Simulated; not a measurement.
Crystal: TlCrTe2.

```
Tl Te Cr
1.0
     4.10983    0.00000    0.00000
    -2.05492    3.55922    0.00000
     0.00000    0.00000    7.94888
Tl Te Cr
1 2 1
Direct
  0.00000 0.00000 0.00000
  0.33333 0.66667 0.31670
  0.66667 0.33333 0.68330
  0.00000 0.00000 0.50000
```

The cell comes from a database or a generator and needn't be the stable form of this composition.

Base run:

| Quantity | Value |
| --- | --- |
| Program | unnamed code |
| Functional | PBE |
| Potentials or basis | built-in PAW |
| Cutoff | 420 eV (not typed: the program's choice for these potentials) |
| k mesh | 8 × 8 × 4 |
| Occupations | fermi-dirac, width 0.05 eV |
| Spin | no spin polarisation |

Its results: band gap on the k mesh none (metal or under the smearing width); pressure -3.7 GPa; largest force 0.580 eV/Å.

Problem. The run is repeated on the same cell with these changes: spin from no spin polarisation to collinear spin, random start. What comes out?

Solution. Band gap on the k mesh none (metal or under the smearing width); pressure -0.1 GPa; net moment -3.04 μB per cell; site moments Tl +0.01; Te +0.12; Cr -3.11 μB; largest force 0.175 eV/Å.

Caveats: a cell with one magnetic atom can't hold antiferromagnetic order, which such compounds often take (some runs).

Of two timed runs behind this (PBE single point; inputs of 4 atoms), the shorter took 2.3 s of wall time and the longer 6.5 s, on 2 threads of Intel Xeon 6975P-C (Granite Rapids). Launch command: `dft run input.yaml --threads 2 --pin off --max-ram 5632MiB --backend cpu --events-out ev --progress --plain --runs-dir out`. The hosts were shared, so the times are rough. The program was a development build.
